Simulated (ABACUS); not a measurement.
# SnPt (P6_3/mmc) in ABACUS: a series of runs

The runs below take SnPt through single point, with PBE.

Program: ABACUS 3.10.1. These are calculated values, not measurements. Logs are shortened: lines on timing, memory, paths and dates and some standing lists are left out, and cuts for length are marked.

## 1. Starting point

Symmetry: P6_3/mmc, No. 194, hexagonal system. The conventional cell has a = 4.101 Å, b = 4.101 Å, c = 5.441 Å, α = 90.00°, β = 90.00°, γ = 120.00°. Around Pt (site symmetry -3m) lie 2 Pt at 2.72 Å and 6 Sn at 2.73 Å. Around Sn (site symmetry -6m2) lie 6 Pt at 2.73 Å.

## 2. Single point, PBE

File INPUT:

```
INPUT_PARAMETERS
suffix              SnPt
calculation         scf
basis_type          pw
pseudo_dir          ./
symmetry            1
dft_functional      pbe
ecutwfc             103
pseudo_rcut         7
nspin               1
nbands              48
ks_solver           dav
smearing_method     fd
smearing_sigma      0.00367493
scf_thr             1e-08
scf_nmax            100
mixing_type         broyden
mixing_beta         0.7
cal_force           1
cal_stress          1
kpar                4
```

File STRU:

```
ATOMIC_SPECIES
Pt 195.0840 Pt.upf
Sn 118.7100 Sn.upf

LATTICE_CONSTANT
1.8897261246

LATTICE_VECTORS
4.1014000000 0.0000000000 0.0000000000
-2.0507000000 3.5519165911 0.0000000000
0.0000000000 0.0000000000 5.4405000000

ATOMIC_POSITIONS
Direct

Pt
0.0
2
0.0000000000 0.0000000000 0.5000000000 1 1 1
0.0000000000 0.0000000000 0.0000000000 1 1 1

Sn
0.0
2
0.6666666667 0.3333333333 0.7500000000 1 1 1
0.3333333333 0.6666666667 0.2500000000 1 1 1
```

File KPT:

```
K_POINTS
0
Gamma
6 6 4 0 0 0
```

Potentials or basis: PseudoDojo NC SR 0.5 PBE stringent, plane waves.

Started as:

```sh
> OMP_NUM_THREADS=1 mpirun -np 4 abacus > log
```

running log:

```text
ABACUS v3.10.1

               Atomic-orbital Based Ab-initio Computation at UStc

 ------------------------------------------------------------------------------------

 READING GENERAL INFORMATION
                           global_out_dir = OUT.SnPt/
                           global_in_card = INPUT
                               pseudo_dir = ./
                              orbital_dir =
                                    DSIZE = 4
                                    GSIZE = 1
[... 5 lines left out ...]

 READING ATOM TYPE 1
                               atom label = Pt
                      L=0, number of zeta = 1
                      L=1, number of zeta = 1
                      L=2, number of zeta = 1
             number of atom for this type = 2

 READING ATOM TYPE 2
                               atom label = Sn
                      L=0, number of zeta = 1
                      L=1, number of zeta = 1
                      L=2, number of zeta = 1
             number of atom for this type = 2

                        TOTAL ATOM NUMBER = 4
DIRECT COORDINATES
    atom                   x                   y                   z     mag                  vx                  vy                  vz
taud_Pt1            0.0000000000        0.0000000000        0.5000000000  0.0000        0.0000000000        0.0000000000        0.0000000000
taud_Pt2            0.0000000000        0.0000000000        0.0000000000  0.0000        0.0000000000        0.0000000000        0.0000000000
taud_Sn1            0.6666666667        0.3333333333        0.7500000000  0.0000        0.0000000000        0.0000000000        0.0000000000
taud_Sn2            0.3333333333        0.6666666667        0.2500000000  0.0000        0.0000000000        0.0000000000        0.0000000000

                          Volume (Bohr^3) = 534.848
                             Volume (A^3) = 79.2562

 Lattice vectors: (Cartesian coordinate: in unit of a_0)
              +4.1014                  +0                  +0
              -2.0507            +3.55192                  +0
                   +0                  +0             +5.4405
 Reciprocal vectors: (Cartesian coordinate: in unit of 2 pi/a_0)
            +0.243819           +0.140769                  -0
                   -0           +0.281538                  -0
                   +0                  -0           +0.183807
 The esolver type has been set to : ksdft_pw

                PAO radial cut off (Bohr) = 7

 Read in pseudopotential file is Pt.upf
                     pseudopotential type = NC
          exchange-correlation functional = PBE
                 nonlocal core correction = 1
                        valence electrons = 18
                                     lmax = 3
                           number of zeta = 4
                     number of projectors = 8
                           L of projector = 0
                           L of projector = 0
                           L of projector = 1
                           L of projector = 1
                           L of projector = 2
                           L of projector = 2
                           L of projector = 3
                           L of projector = 3
                PAO radial cut off (Bohr) = 7

 Read in pseudopotential file is Sn.upf
                     pseudopotential type = NC
          exchange-correlation functional = PBE
                 nonlocal core correction = 1
                        valence electrons = 22
                                     lmax = 2
                           number of zeta = 5
                     number of projectors = 6
                           L of projector = 0
                           L of projector = 0
                           L of projector = 1
                           L of projector = 1
                           L of projector = 2
                           L of projector = 2
     initial pseudo atomic orbital number = 46

 SETUP THE ELECTRONS NUMBER
            electron number of element Pt = 18
      total electron number of element Pt = 36
            electron number of element Sn = 22
      total electron number of element Sn = 44
            AUTOSET number of electrons:  = 80
                           occupied bands = 40
                                   NBANDS = 48
                                   NLOCAL = 36

%%%%%%%%%%%%%%%%%%%%%%%%%%%%%%%%%%%%%%%%%%%%%%%%%%%%%%%%%%%%%%%%%%%%%%%%%%%%%%%%%%%%%%%%%%%%%%%%%%%%%%%%%%
 Warning: the number of valence electrons in pseudopotential > 10 for Pt: [Xe] 4f14 5d9 6s1
 Warning: the number of valence electrons in pseudopotential > 4 for Sn: [Kr] 4d10 5s2 5p2
 Pseudopotentials with additional electrons can yield (more) accurate outcomes, but may be less efficient.
 If you're confident that your chosen pseudopotential is appropriate, you can safely ignore this warning.
%%%%%%%%%%%%%%%%%%%%%%%%%%%%%%%%%%%%%%%%%%%%%%%%%%%%%%%%%%%%%%%%%%%%%%%%%%%%%%%%%%%%%%%%%%%%%%%%%%%%%%%%%%

 SETUP THE PLANE WAVE BASIS
 energy cutoff for charge/potential (unit:Ry) = 412
            fft grid for charge/potential = [ 54, 54, 72 ]
                        fft grid division = [ 1, 1, 1 ]
        big fft grid for charge/potential = [ 54, 54, 72 ]
                                     nbxx = 209952
                                     nrxx = 209952

 SETUP PLANE WAVES FOR CHARGE/POTENTIAL
                    number of plane waves = 75469
                         number of sticks = 1711

 PARALLEL PW FOR CHARGE/POTENTIAL
     PROC   COLUMNS(POT)             PW
        1           1711          75469
 --------------- sum -------------------
        1           1711          75469
                            number of |g| = 3301
                                  max |g| = 37.2631
                                  min |g| = 0

----------- Double Check Mixing Parameters Begin ------------
mixing_type: broyden
mixing_beta: 0.7
mixing_gg0: 1
mixing_gg0_min: 0.1
mixing_ndim: 8
----------- Double Check Mixing Parameters End ------------

 LATTICE VECTORS: (CARTESIAN COORDINATE: IN UNIT OF A0)
[... 25 lines left out ...]
                                       C2 = 3
                                       C3 = 2
                                       C4 = 0
                                       C6 = 0
                                       S1 = 3
                                       S3 = 0
                                       S4 = 0
                                       S6 = 2
                              POINT GROUP = D_3d
                                       C2 = 7
                                       C3 = 2
                                       C4 = 0
                                       C6 = 2
                                       S1 = 7
                                       S3 = 2
                                       S4 = 0
                                       S6 = 2
               POINT GROUP IN SPACE GROUP = D_6h

 SETUP K-POINTS
                                    nspin = 1
                   Input type of k points = Monkhorst-Pack(Gamma)
                                   nkstot = 144
                       right hand lattice = 1
(for reciprocal lattice: )
                             BRAVAIS TYPE = 4
                     BRAVAIS LATTICE NAME = 04. Hexagonal cell
                                    ibrav = 4
                       right hand lattice = 1
(for k-lattice: )
                             BRAVAIS TYPE = 4
                     BRAVAIS LATTICE NAME = 04. Hexagonal cell
                                    ibrav = 4
                       right hand lattice = 1
                        ROTATION MATRICES = 24
                               nkstot_ibz = 21
K-POINTS REDUCTION ACCORDING TO SYMMETRY
     IBZ    DIRECT_X    DIRECT_Y    DIRECT_Z  WEIGHT  ibz2bz
       1  0.00000000  0.00000000  0.00000000  0.0069       0
       2 -0.16666667  0.16666667  0.00000000  0.0417       1
       3 -0.33333333  0.33333333  0.00000000  0.0417       2
       4  0.50000000  0.50000000  0.00000000  0.0208       3
       5 -0.16666667  0.33333333  0.00000000  0.0417       7
       6  0.50000000  0.33333333  0.00000000  0.0833       8
[... 13 lines left out ...]
      20  0.50000000  0.33333333  0.50000000  0.0833      80
      21  0.33333333  0.33333333  0.50000000  0.0139      86

                               nkstot now = 21
[... K-POINTS DIRECT COORDINATES: 21 rows ...]

           k-point number in this process = 6
       minimum distributed K point number = 5
[... stars of the k points ...]

[... K-POINTS CARTESIAN COORDINATES: 6 rows ...]

[... K-POINTS DIRECT COORDINATES: 6 rows ...]

 SETUP PLANE WAVES FOR WAVE FUNCTIONS
     energy cutoff for wavefunc (unit:Ry) = 103
              fft grid for wave functions = [ 54, 54, 72 ]
                    number of plane waves = 11945
                         number of sticks = 499

 PARALLEL PW FOR WAVE FUNCTIONS
     PROC   COLUMNS(POT)             PW
        1            499          11945
 --------------- sum -------------------
        1            499          11945

 SETUP NONLOCAL PSEUDOPOTENTIALS IN PLANE WAVE BASIS
 Pt non-local projectors:
 projector 1 L=0
 projector 2 L=0
 projector 3 L=1
 projector 4 L=1
 projector 5 L=2
 projector 6 L=2
 projector 7 L=3
 projector 8 L=3
 Sn non-local projectors:
 projector 1 L=0
 projector 2 L=0
 projector 3 L=1
 projector 4 L=1
 projector 5 L=2
 projector 6 L=2
      TOTAL NUMBER OF NONLOCAL PROJECTORS = 100

 Init Non-Local PseudoPotential table :
 Init Non-Local-Pseudopotential done.

                                     npwx = 9480

 Make real space PAO into reciprocal space.
       max mesh points in Pseudopotential = 701
     dq(describe PAO in reciprocal space) = 0.01
                                    max q = 1222

 number of pseudo atomic orbitals for Pt is 4
WARNING: norm of atomic wavefunction # 3 of atomic type Pt is 0.999881, renormalized
WARNING: norm of atomic wavefunction # 4 of atomic type Pt is 0.997439, renormalized

 number of pseudo atomic orbitals for Sn is 5
WARNING: norm of atomic wavefunction # 4 of atomic type Sn is 0.999783, renormalized
WARNING: norm of atomic wavefunction # 5 of atomic type Sn is 0.992072, renormalized

 -------------------------------------------
 SELF-CONSISTENT
 -------------------------------------------
                                 init_chg = atomic

 PW ALGORITHM --------------- ION=   1  ELEC=   1--------------------------------

 Notice: Threshold on eigenvalues was too large.
 hsover_error=0.8 > DRHO=0.182134
 Origin diag ethr = 0.01
 New diag ethr = 0.000227667

 Density error is 0.182515245069
                          Error Threshold = 0.000227667166398
----------------------------------------------------------
     Energy           Rydberg                 eV
----------------------------------------------------------
 E_KohnSham     -1408.7515942126     -19167.0487478753
 E_Harris       -1418.2965839303     -19296.9149953872
 E_Fermi        1.3601541267         18.5058462807
----------------------------------------------------------
[... 75 lines left out ...]
 Density error is 9.08556044832e-10
                          Error Threshold = 1.27158845933e-11
----------------------------------------------------------
     Energy           Rydberg                 eV
----------------------------------------------------------
 E_KohnSham     -1408.8124420080     -19167.8766246040
 E_KS(sigma->0) -1408.8118145459     -19167.8680875429
 E_Harris       -1408.8122169177     -19167.8735620929
 E_band         -123.3169655756      -1677.8133918986
 E_one_elec     -683.3729057950      -9297.7653776295
 E_Hartree      364.2131168877       4955.3736760125
 E_xc           -203.5096451639      -2768.8907721868
 E_Ewald        -886.1417530124      -12056.5770766780
 E_entropy(-TS) -0.0012549244        -0.0170741223
 E_descf        0.0000000000         0.0000000000
 E_exx          0.0000000000         0.0000000000
 E_Fermi        1.3293395431         18.0865923626
----------------------------------------------------------

 charge density convergence is achieved
 final etot is -19167.876625 eV
 EFERMI = 18.086592363 eV

 STATE ENERGY(eV) AND OCCUPATIONS    NSPIN == 1
 1/6 kpoint (Cartesian) = 0.0000 0.0000 0.0000 (9405 pws)
       1       -111.462      0.0138889
       2       -111.462      0.0138889
       3       -80.7307      0.0138889
       4       -80.7159      0.0138889
       5       -67.2568      0.0138889
       6       -67.2560      0.0138889
[... 290 lines left out ...]
      47        26.6624    5.40737e-76
      48        27.3217    1.01459e-81

------------------------------------------------------------------------------------------
 TOTAL-FORCE (eV/Angstrom)
------------------------------------------------------------------------------------------
                       Pt1         0.0000000000         0.0000000000         0.0000000000
                       Pt2         0.0000000000         0.0000000000         0.0000000000
                       Sn1         0.0000000000         0.0000000000         0.0000000000
                       Sn2         0.0000000000         0.0000000000         0.0000000000
------------------------------------------------------------------------------------------

----------------------------------------------------------------
 TOTAL-STRESS (KBAR)
----------------------------------------------------------------
        76.9769461379         0.0000000000         0.0000000000
         0.0000000000        76.9769461371        -0.0000000000
         0.0000000000         0.0000000000        76.4447803006
----------------------------------------------------------------
 TOTAL-PRESSURE: 76.799558 KBAR

 --------------------------------------------
 !FINAL_ETOT_IS -19167.8766246040177066 eV
 --------------------------------------------
```

It took 2.1 min on 4 MPI ranks of Intel Xeon Platinum 8259CL at 2.50GHz (Skylake/Cascade Lake), shared host; peak memory 1 GiB.

Results:

```yaml
Free_energy: -19167.8766 eV
Pressure: 7.7 GPa
Band_gap_on_the_k_mesh: none (metal or under the smearing width)
```

(Continued in part 2 of 2.)
